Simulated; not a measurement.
# Pt: symmetry broken, then relaxed

The task, for Pt: disturb the structure and relax it again.

The COD entry's cell or inner coordinates are ideal or old and differ from later refinements, so a difference from it is no clean test against experiment.

Method: DFT PBE, scalar-relativistic, plane waves, PAW.

2 further runs of the same task are left out: 2 set aside as unsound or not needed.

**The experiment to reproduce.**

From a printed reference work, textbook, for a bulk crystal of Pt at 300 K: lattice constant a 3.9239 Å.

How close the calculation comes is told below.

## 1. The starting structure

The structure is cubic, space group Fm-3m (No. 225). The conventional cell has a = 3.970 Å, b = 3.970 Å, c = 3.970 Å, α = 90.00°, β = 90.00°, γ = 90.00°. Pt (site symmetry m-3m) is surrounded by 12 Pt at 2.81 Å.

Structure file:

```xyz
1
Lattice="0.0000 1.9851 1.9851 1.9851 0.0000 1.9851 1.9851 1.9851 0.0000" Properties=species:S:1:pos:R:3 pbc="T T T"
Pt    0.0000    0.0000    0.0000
```

This cell was relaxed beforehand with the same method: volume 15.64 Å³/atom, gap on the mesh none (metal).

## 2. The reference cell

Reference values: F = -12523.0315 eV; pressure -0.04 GPa; largest force 0.000 eV/Å; gap on the mesh none (metal). It was computed beforehand with the settings of the runs below.

## 3. Breaking the symmetry

Cell sheared at random, sigma 0.01. Displacements in the unstrained cell, with the mean shift removed:

| atom | ux (Å) | uy (Å) | uz (Å) |
| --- | --- | --- | --- |
| Pt1 | 0.000 | 0.000 | 0.000 |

Strain (xx, yy, zz, yz, xz, xy; engineering shear): (-0.0033, 0.0012, 0.0020, 0.0305, 0.0011, 0.0334).

## 4. The disturbed cell, one point

Contents of input.yaml:

```yaml
crystal:
  lattice:
    - [0.0342255596, 2.0177788324, 2.0193623691]
    - [1.9796646676, 0.0633929391, 1.9901949896]
    - [2.0116862625, 2.0206330477, 0.0313713443]
  atoms:
    - { symbol: Pt, position: [0.0, 0.0, 0.0] }
basis:
  ecutwfc: 420
kpoints:
  mp_grid: { grid: [14, 14, 14] }
hamiltonian:
  xc: pbe
scf:
  occupations: { method: gaussian, width: 0.15 }
output:
  forces: true
  stress: true
  eigenvalues: true
```

Run with:

```sh
$ dft run input.yaml --threads 1 --pin off --max-ram 2560MiB --backend cpu --events-out ev --progress --plain --runs-dir out
```

The log of the run, shortened:

```text
Warning: RAYON_NUM_THREADS=1 ignored (pool sized by the plan → 1); use --threads N
[...]
Pseudopotentials: kind: paw
Pseudopotential: Pt, paw, valence charge 18, recommended cutoff 420 eV (normal), Pt.paw
Functional definition: PBE
[...]
Crystal: 1 atoms, lattice volume = 15.636 Å³
Basis set: ecut = 420 eV, 313 PW (Γ), exchange–correlation on 40×40×40 points (8 copies of the dense FFT grid, shifted against one another)
Bands: 13, of which v1, the nominal top of the filled ones, is band 9 counted from 1 (8 counted from 0)
Symmetry: 2 space group operations
Space group: P-1 (ITA 2), of the structure as read, at distance tolerance 2.5e-5 Å
k-points: 1376 of 2744
[...]
SCF iter   1: F=—  HF=-12523.023837 eV  |F-HF|=—  |Δ(HF+E_count)|=         —  Δρ=4.13e-3  dr2=4.44e-4  ethr=1.77e-3  ⟨swp⟩=5.0  Hψ=94920  notcnv=0
[...]
SCF iter   6: F=-12523.024350 eV  HF=-12523.024350 eV  |F-HF|=9.75e-10  |Δ(HF+E_count)|=   1.35e-8  Δρ=3.62e-6  dr2=1.62e-9  ethr=8.18e-11  ⟨swp⟩=2.0  Hψ=59292  notcnv=0
[...]
SCF converged after 6 iterations
Free energy (F): -12523.024350 eV
[...]
E sigma→0 (E₀):  -12523.014660 eV
Entropy (-TS):   -0.019380 eV (-19.380 meV/atom)
Fermi energy:    22.284625 eV
[...]
--- Forces (eV/Å), atoms counted from 1 ---
  atom   1  Pt     0.00000000     0.00000000     0.00000000
[...]
--- Stress (GPa, compression-positive) ---
        0.609741      -2.542419      -0.107168
       -2.542419       0.955992      -2.045682
       -0.107167      -2.045682      -0.062983
  P = ⅓ Tr σ = 0.5009 GPa (5.009 kbar)
--- Band table (eV; the first three rows and the last of 1376) ---
  k-point 0: bands = ["-76.0775", "-30.1125", "-30.0937", "-30.0700", "12.4662", "18.4470", "18.6761", "18.9693", "20.7469", "20.8132", "36.9749", "41.0530", "41.7880"]
[...]
```

Run time: 32 s. Hardware: 1 thread of Intel Xeon at 2.50GHz (Skylake/Cascade Lake), shared host; peak memory 0.56 GiB.

## 5. Relaxation of the disturbed structure

Edit input.yaml of step 4 so:

```diff
@@ -19 +19,6 @@
   eigenvalues: true
+relax:
+  adjacent_minimum: "off"
+  f_tol: 0.01
+  max_steps: 80
+  cell: { stress_tol: 0.1 }
```

Run with:

```sh
$ dft run input.yaml --threads 1 --pin off --max-ram 2560MiB --backend cpu --events-out ev --progress --plain --runs-dir out
```

The log of the run:

```text
Warning: RAYON_NUM_THREADS=1 ignored (pool sized by the plan → 1); use --threads N
Engine: dft, x86_64-unknown-linux-gnu
Pseudopotentials: kind: paw
Pseudopotential: Pt, paw, valence charge 18, recommended cutoff 420 eV (normal), Pt.paw
Functional definition: PBE
  parameter kappa = 0.804
  parameter beta = 0.06672455060314922
  exchange = pbe_x(kappa = kappa, mu = beta*pi^2/3)
  correlation = pbe_c(beta = beta)
Crystal: 1 atoms, lattice volume = 15.636 Å³
Basis set: ecut = 420 eV, 313 PW (Γ), exchange–correlation on 40×40×40 points (8 copies of the dense FFT grid, shifted against one another)
Bands: 13, of which v1, the nominal top of the filled ones, is band 9 counted from 1 (8 counted from 0)
Symmetry: 2 space group operations
Space group: P-1 (ITA 2), of the structure as read, at distance tolerance 2.5e-5 Å
k-points: 1376 of 2744
Non-local potential: Pt, projectors of the file, l = 0: 3, l = 1: 2, l = 2: 2, l = 3: 1
PAW form: soft (Blöchl's): semilocal exchange-correlation on the pseudo side does not see the compensation charge
PAW one-centre angular grid: Pt, 590 points (default); XC on 64 Gauss nodes
Initial density: superposition of atomic densities (neutral atoms: chi_scale 0, normalization atom), corrected by the library's trained network
Initial wavefunctions: pseudopotential atomic-orbital guess
Functional: x = pbe(κ = 0.804, μ = 0.2195149727645171), c = pbe(β = 0.06672455060314922)
SCF iter   1: F=—  HF=-12523.023837 eV  |F-HF|=—  |Δ(HF+E_count)|=         —  Δρ=4.13e-3  dr2=4.44e-4  ethr=1.77e-3  ⟨swp⟩=5.0  Hψ=94920  notcnv=0
preconditioner: auto → none  [metal: Δε(μ)=0.002 eV  Ē_g=13.820 eV  σ=0.150 eV  W_gap=0.01  n_scr=6 (ndim 8)  ℏωp=29.7 eV  f_vac=0.000  D(μ)=1.72/eV (n_scr^D=18)  sad-step TF]
SCF iter   2: F=—  HF=-12523.024192 eV  |F-HF|=—  |Δ(HF+E_count)|=   3.55e-4  Δρ=2.23e-3  dr2=1.39e-4  ethr=2.47e-6  ⟨swp⟩=1.9  Hψ=33953  notcnv=0
SCF iter   3: F=—  HF=-12523.024355 eV  |F-HF|=—  |Δ(HF+E_count)|=   1.64e-4  Δρ=3.06e-4  dr2=1.39e-5  ethr=7.70e-7  ⟨swp⟩=2.0  Hψ=24441  notcnv=0
SCF iter   4: F=—  HF=-12523.024349 eV  |F-HF|=—  |Δ(HF+E_count)|=   5.96e-6  Δρ=8.49e-5  dr2=3.21e-7  ethr=7.70e-8  ⟨swp⟩=2.1  Hψ=24295  notcnv=0
iter 5 did not close the SCF: its close was put off for the readings that it lacked (scf_convergence_deferred on its scf_iter line)
SCF iter   5: F=-12523.024350 eV  HF=-12523.024350 eV  |F-HF|=1.05e-8  |Δ(HF+E_count)|=   3.50e-7  Δρ=1.95e-5  dr2=1.47e-8  ethr=1.78e-9  ⟨swp⟩=2.2  Hψ=23668  notcnv=0
SCF iter   6: F=-12523.024350 eV  HF=-12523.024350 eV  |F-HF|=9.75e-10  |Δ(HF+E_count)|=   1.35e-8  Δρ=3.62e-6  dr2=1.62e-9  ethr=8.18e-11  ⟨swp⟩=2.0  Hψ=59292  notcnv=0
SCF 1 converged in 6 iterations: F = -12523.024350 eV  dr2 = 1.62e-9
relax step   1: F+E_penalty+E_count = -12523.02434966 eV  Δ(F+E_penalty+E_count) = +0.000e0 eV  max|allowed force component| = 0.000e0 eV/Å  Δτ_max = 0.0000 Å  P = +0.501 GPa  Ω = 15.636 Å³  (6 SCF iters, dr2 threshold 1.00e-7 eV, accepted)
Crystal: 1 atoms, lattice volume = 15.661 Å³
Basis set: ecut = 420 eV, 319 PW (Γ), exchange–correlation on 40×40×40 points (8 copies of the dense FFT grid, shifted against one another)
Initial density: handed on by an earlier stage of this run
Initial wavefunctions: those handed on with the density
iter 1 solved again at ethr=1.33e-5 eV; its pass at ethr=3.10e-3 eV (dr2=2.39e-3 eV) is discarded
SCF iter   1: F=—  HF=-12523.031775 eV  |F-HF|=—  |Δ(HF+E_count)|=         —  Δρ=7.34e-3  dr2=2.26e-3  ethr=1.33e-5  ⟨swp⟩=2.2  Hψ=130084  notcnv=0
preconditioner: auto → none  [metal: Δε(μ)=0.001 eV  Ē_g=13.836 eV  σ=0.150 eV  W_gap=0.00  n_scr=8 (ndim 8)  ℏωp=29.7 eV  f_vac=0.000  D(μ)=1.81/eV (n_scr^D=26)]
SCF iter   2: F=—  HF=-12523.031212 eV  |F-HF|=—  |Δ(HF+E_count)|=   5.63e-4  Δρ=2.47e-3  dr2=1.69e-4  ethr=1.25e-5  ⟨swp⟩=1.6  Hψ=23462  notcnv=0
SCF iter   3: F=—  HF=-12523.031223 eV  |F-HF|=—  |Δ(HF+E_count)|=   1.08e-5  Δρ=6.90e-4  dr2=1.32e-5  ethr=9.37e-7  ⟨swp⟩=1.0  Hψ=17888  notcnv=0
SCF iter   4: F=—  HF=-12523.031214 eV  |F-HF|=—  |Δ(HF+E_count)|=   8.95e-6  Δρ=6.09e-5  dr2=4.79e-7  ethr=7.31e-8  ⟨swp⟩=1.8  Hψ=23628  notcnv=0
SCF iter   5: F=-12523.031214 eV  HF=-12523.031214 eV  |F-HF|=1.10e-8  |Δ(HF+E_count)|=   1.34e-7  Δρ=1.91e-5  dr2=1.36e-8  ethr=5.56e-10  ⟨swp⟩=5.0  Hψ=82437  notcnv=0
SCF 2 converged in 5 iterations: F = -12523.031214 eV  dr2 = 1.36e-8
relax step   2: F+E_penalty+E_count = -12523.03121371 eV  Δ(F+E_penalty+E_count) = -6.864e-3 eV  max|allowed force component| = 0.000e0 eV/Å  Δτ_max = 0.0000 Å  P = -0.290 GPa  Ω = 15.661 Å³  energy of the carried Pulay correction = -2.582e-5 eV  (5 SCF iters, dr2 threshold 1.00e-7 eV, accepted)
Crystal: 1 atoms, lattice volume = 15.578 Å³
Basis set: ecut = 420 eV, 307 PW (Γ), exchange–correlation on 40×40×40 points (8 copies of the dense FFT grid, shifted against one another)
iter 1 solved again at ethr=1.31e-6 eV; its pass at ethr=3.10e-3 eV (dr2=2.35e-4 eV) is discarded
SCF iter   1: F=—  HF=-12523.031402 eV  |F-HF|=—  |Δ(HF+E_count)|=         —  Δρ=2.24e-3  dr2=2.15e-4  ethr=1.31e-6  ⟨swp⟩=2.0  Hψ=123754  notcnv=0
preconditioner: auto → none  [metal: Δε(μ)=0.006 eV  Ē_g=13.899 eV  σ=0.150 eV  W_gap=0.02  n_scr=8 (ndim 8)  ℏωp=29.8 eV  f_vac=0.000  D(μ)=1.79/eV (n_scr^D=26)]
SCF iter   2: F=—  HF=-12523.031351 eV  |F-HF|=—  |Δ(HF+E_count)|=   5.11e-5  Δρ=7.84e-4  dr2=1.74e-5  ethr=1.19e-6  ⟨swp⟩=1.8  Hψ=25571  notcnv=0
SCF iter   3: F=—  HF=-12523.031350 eV  |F-HF|=—  |Δ(HF+E_count)|=   8.62e-7  Δρ=2.24e-4  dr2=1.73e-6  ethr=9.69e-8  ⟨swp⟩=1.1  Hψ=18519  notcnv=0
SCF iter   4: F=—  HF=-12523.031350 eV  |F-HF|=—  |Δ(HF+E_count)|=   1.65e-7  Δρ=4.83e-5  dr2=2.07e-7  ethr=9.61e-9  ⟨swp⟩=2.2  Hψ=25057  notcnv=0
SCF iter   5: F=-12523.031350 eV  HF=-12523.031350 eV  |F-HF|=1.34e-9  |Δ(HF+E_count)|=   4.27e-8  Δρ=6.97e-6  dr2=1.84e-9  ethr=5.56e-10  ⟨swp⟩=4.1  Hψ=58823  notcnv=0
SCF 3 converged in 5 iterations: F = -12523.031350 eV  dr2 = 1.84e-9
relax step   3: F+E_penalty+E_count = -12523.03134997 eV  Δ(F+E_penalty+E_count) = -1.363e-4 eV  max|allowed force component| = 0.000e0 eV/Å  Δτ_max = 0.0000 Å  P = +1.026 GPa  Ω = 15.578 Å³  energy of the carried Pulay correction = +7.356e-6 eV  (5 SCF iters, dr2 threshold 1.00e-7 eV, accepted)
Crystal: 1 atoms, lattice volume = 15.654 Å³
Basis set: ecut = 420 eV, 331 PW (Γ), exchange–correlation on 40×40×40 points (8 copies of the dense FFT grid, shifted against one another)
iter 1 solved again at ethr=1.25e-7 eV; its pass at ethr=3.10e-3 eV (dr2=2.25e-5 eV) is discarded
SCF iter   1: F=—  HF=-12523.031528 eV  |F-HF|=—  |Δ(HF+E_count)|=         —  Δρ=4.93e-4  dr2=1.82e-5  ethr=1.25e-7  ⟨swp⟩=2.0  Hψ=113450  notcnv=0
preconditioner: auto → none  [metal: Δε(μ)=0.019 eV  Ē_g=13.844 eV  σ=0.150 eV  W_gap=0.07  n_scr=8 (ndim 8)  ℏωp=29.7 eV  f_vac=0.000  D(μ)=1.81/eV (n_scr^D=26)]
SCF iter   2: F=—  HF=-12523.031524 eV  |F-HF|=—  |Δ(HF+E_count)|=   4.09e-6  Δρ=2.04e-4  dr2=1.86e-6  ethr=1.01e-7  ⟨swp⟩=2.2  Hψ=24810  notcnv=0
SCF iter   3: F=—  HF=-12523.031524 eV  |F-HF|=—  |Δ(HF+E_count)|=   7.16e-8  Δρ=7.92e-5  dr2=3.17e-7  ethr=1.03e-8  ⟨swp⟩=2.3  Hψ=31180  notcnv=0
SCF iter   4: F=-12523.031524 eV  HF=-12523.031524 eV  |F-HF|=8.40e-10  |Δ(HF+E_count)|=   3.50e-8  Δρ=1.06e-5  dr2=6.48e-9  ethr=5.56e-10  ⟨swp⟩=4.0  Hψ=55126  notcnv=0
SCF 4 converged in 4 iterations: F = -12523.031524 eV  dr2 = 6.48e-9
relax step   4: F+E_penalty+E_count = -12523.03152364 eV  Δ(F+E_penalty+E_count) = -1.737e-4 eV  max|allowed force component| = 0.000e0 eV/Å  Δτ_max = 0.0000 Å  P = -0.201 GPa  Ω = 15.654 Å³  energy of the carried Pulay correction = -2.623e-5 eV  (4 SCF iters, dr2 threshold 1.00e-7 eV, accepted)
Crystal: 1 atoms, lattice volume = 15.642 Å³
iter 1 solved again at ethr=2.07e-9 eV; its pass at ethr=3.10e-3 eV (dr2=3.72e-7 eV) is discarded
SCF iter   1: F=—  HF=-12523.031538 eV  |F-HF|=—  |Δ(HF+E_count)|=         —  Δρ=6.18e-5  dr2=4.14e-7  ethr=2.07e-9  ⟨swp⟩=2.0  Hψ=113426  notcnv=0
preconditioner: auto → none  [metal: Δε(μ)=0.019 eV  Ē_g=13.851 eV  σ=0.150 eV  W_gap=0.07  n_scr=8 (ndim 8)  ℏωp=29.7 eV  f_vac=0.000  D(μ)=1.81/eV (n_scr^D=26)]
SCF iter   2: F=-12523.031537 eV  HF=-12523.031537 eV  |F-HF|=1.01e-8  |Δ(HF+E_count)|=   3.80e-7  Δρ=2.68e-5  dr2=3.73e-8  ethr=5.56e-10  ⟨swp⟩=2.8  Hψ=64160  notcnv=0
SCF 5 converged in 2 iterations: F = -12523.031537 eV  dr2 = 3.73e-8
relax step   5: F+E_penalty+E_count = -12523.03153736 eV  Δ(F+E_penalty+E_count) = -1.372e-5 eV  max|allowed force component| = 0.000e0 eV/Å  Δτ_max = 0.0000 Å  P = -0.002 GPa  Ω = 15.642 Å³  energy of the carried Pulay correction = -2.057e-5 eV  (2 SCF iters, dr2 threshold 1.00e-7 eV, accepted)
Initial wavefunctions: pseudopotential atomic-orbital guess (no wavefunctions were taken with the density)
iter 1 solved again at ethr=1.47e-8 eV; its pass at ethr=3.10e-3 eV (dr2=2.65e-6 eV) is discarded
SCF iter   1: F=—  HF=-12523.031530 eV  |F-HF|=—  |Δ(HF+E_count)|=         —  Δρ=9.21e-5  dr2=1.50e-7  ethr=1.47e-8  ⟨swp⟩=2.8  Hψ=140996  notcnv=0
SCF iter   2: F=—  HF=-12523.031531 eV  |F-HF|=—  |Δ(HF+E_count)|=   1.03e-6  Δρ=4.14e-5  dr2=2.39e-8  ethr=8.32e-10  ⟨swp⟩=2.0  Hψ=29965  notcnv=0
SCF iter   3: F=—  HF=-12523.031531 eV  |F-HF|=—  |Δ(HF+E_count)|=   3.30e-7  Δρ=1.14e-5  dr2=2.52e-9  ethr=1.33e-10  ⟨swp⟩=2.4  Hψ=23676  notcnv=0
SCF iter   4: F=—  HF=-12523.031531 eV  |F-HF|=—  |Δ(HF+E_count)|=   2.60e-8  Δρ=1.86e-6  dr2=3.22e-10  ethr=1.40e-11  ⟨swp⟩=2.4  Hψ=28671  notcnv=0
SCF iter   5: F=-12523.031531 eV  HF=-12523.031531 eV  |F-HF|=5.46e-12  |Δ(HF+E_count)|=  1.86e-10  Δρ=4.88e-7  dr2=1.08e-11  ethr=1.00e-12  ⟨swp⟩=2.9  Hψ=65958  notcnv=0
SCF 6 converged in 5 iterations: F = -12523.031531 eV  dr2 = 1.08e-11
relax step   6: F+E_penalty+E_count = -12523.03153135 eV  Δ(F+E_penalty+E_count) = +6.005e-6 eV  max|allowed force component| = 0.000e0 eV/Å  Δτ_max = 0.0000 Å  P = -0.003 GPa  Ω = 15.642 Å³  stress off target by 1.71e-2 GPa  SCF on the basis re-selected at this cell (its energy is not comparable with the rows above)  (5 SCF iters)
basis re-selected at this cell: Δ(F+E_penalty+E_count) = +6.005e-6 eV, ΔP = -0.001 GPa vs the last step (what re-selecting the basis moved, of the pressure what is left beyond the Pulay correction that the steps carried, after the strain that the cell walked since its last selection, with what the two solves' SCF thresholds leave and, on support functions, any second-order correction that the steps lacked; it is no measure of the basis error at this ecutwfc). This SCF's stress stands 1.71e-2 GPa from its target on what of the cell is left free (relax.cell.stress_tol is 1.00e-1 GPa) and its largest allowed force component is 0.00e0 eV/Å (relax.f_tol is 1.00e-2 eV/Å): within both
SCF converged after 5 iterations
Free energy (F): -12523.031531 eV
Harris-Foulkes:  -12523.031531 eV  (|F-HF|=5.46e-12)
Internal energy: -12523.011191 eV  (E = F + TS)
E sigma→0 (E₀):  -12523.021361 eV
Entropy (-TS):   -0.020341 eV (-20.341 meV/atom)
Fermi energy:    22.277485 eV
--- Per-component energies (eV) ---
  E_band       = -145.288577
  E_kinetic    = 637.009847
  E_local      = -1509.270170  (includes V_loc(G=0)·N_el)
  E_nonlocal   = 199.800692
  E_hartree    = 559.030952
  E_xc         = -261.604478
  E_vxc        = -302.606246  (∫ρ·V_xc dr)
  E_paw        = -9453.893376  (= ΣΔE_a)
  E_vpaw       = -288.284766  (= ΣTr[D̂ρ^β])
  E_aug_tail   = 0.000204  (compensation charges beyond the density's cutoff)
  E_ewald      = -2694.084861
  E_smearing   = -0.020341  (= −TS)
  E_closure    = 0.000000  (closes the sum)
  Σ components = -12523.031531   (vs F -12523.031531, Δ=0.00e0)
--- Forces (eV/Å), atoms counted from 1 ---
  atom   1  Pt     0.00000000     0.00000000     0.00000000
  max |Σ_I F_I| component: 0.00e0 eV/Å
--- Stress (GPa, compression-positive) ---
       -0.002430       0.009800       0.000078
        0.009800      -0.005857       0.008575
        0.000078       0.008575      -0.001609
  P = ⅓ Tr σ = -0.0033 GPa (-0.033 kbar)
--- Band table (eV; the first three rows and the last of 1376) ---
  k-point 0: bands = ["-76.0860", "-30.1022", "-30.1021", "-30.1020", "12.4601", "18.7052", "18.7065", "18.7074", "20.7423", "20.7428", "36.9961", "41.7344", "41.7379"]
  k-point 1: bands = ["-76.0847", "-30.1229", "-30.1052", "-30.1050", "12.6585", "18.6220", "18.7823", "18.7842", "20.7013", "20.7018", "37.2906", "40.7148", "42.0271"]
  k-point 2: bands = ["-76.0808", "-30.1812", "-30.1136", "-30.1134", "13.2232", "18.4295", "18.9609", "18.9631", "20.6419", "20.6423", "38.0104", "38.7868", "42.8539"]
  k-point 1375: bands = ["-76.0583", "-30.5150", "-30.1628", "-30.1627", "15.3206", "18.6474", "18.6493", "21.9477", "22.3217", "22.3222", "27.8644", "36.5556", "40.9869"]
--- Relaxed structure (5 steps of the walk, 5 accepted, 1 SCFs on fresh bases) ---
  F+E_penalty+E_count = -12523.03153135 eV   max|allowed force component| = 0.000e0 eV/Å   (the final SCF, on the basis selected at the relaxed cell)
  cell:  # Å, volume = 15.6418 Å³
    - [-0.00014050380884606895, 1.9848925959486183, 1.9848039880643125]
    - [1.984940934607481, -0.00025763733530717245, 1.984924142218631]
    - [1.9848033538970853, 1.9848756592290133, -0.00012291029132032588]
  atoms:
    - { symbol: Pt, position: [0.0, 0.0, 0.0] }
```

Wall time 3.5 min (1 thread of Intel Xeon at 2.50GHz (Skylake/Cascade Lake), shared host); peak memory 0.61 GiB.

The steps of the relaxation:

| step | E - E(step 1) (eV/cell) | largest force component (eV/Å) | pressure (GPa) | volume (Å³) |
| --- | --- | --- | --- | --- |
| 1 | 0.0000 | 0.0000 | 0.50 | 15.64 |
| 2 | -0.0069 | 0.0000 | -0.29 | 15.66 |
| 3 | -0.0070 | 0.0000 | 1.03 | 15.58 |
| 4 | -0.0072 | 0.0000 | -0.20 | 15.65 |
| 5 | -0.0072 | 0.0000 | 0.00 | 15.64 |
| 6 | -0.0072 | 0.0000 | 0.00 | 15.64 |

Step 1 is the start. Step 6 repeats the geometry before it on a plane-wave basis chosen anew for that cell, so its energy need not be comparable with the rows above.

|  | before | after | change |
| --- | --- | --- | --- |
| a (Å) | 2.855 | 2.807 | -1.7 % |
| b (Å) | 2.808 | 2.807 | 0.0 % |
| c (Å) | 2.851 | 2.807 | -1.6 % |
| α (°) | 58.59 | 60.01 | +2.4 % |
| β (°) | 58.86 | 60.00 | +1.9 % |
| γ (°) | 58.28 | 60.01 | +3.0 % |
| volume (Å³/atom) | 15.64 | 15.64 | 0.0 % |
| shortest distance (Å) | 2.758 | 2.807 | +1.8 % |
| space group (0.01 Å) | P-1 | Fm-3m | changed |

## 6. Outcome

| quantity | value |
| --- | --- |
| cost of the disturbance | 7.2 meV/atom |
| end of the relaxation, from the reference | -0.0 meV/atom |
| final space group | Fm-3m (tolerance 0.05 Å; reference Fm-3m) |
| volume change | -0.01 % |

In words: The relaxation returns to the undisturbed structure, within 1.5 meV/atom: a sign of a true local minimum against this disturbance. Spin-orbit coupling is left out for Pt. Measured lattice constant a of Pt: 3.9239 Å (300 K; a printed reference work, textbook). This calculation gives 3.970 Å (+1.2 %). That is the cell relaxed with PBE. The calculation is for a static lattice.
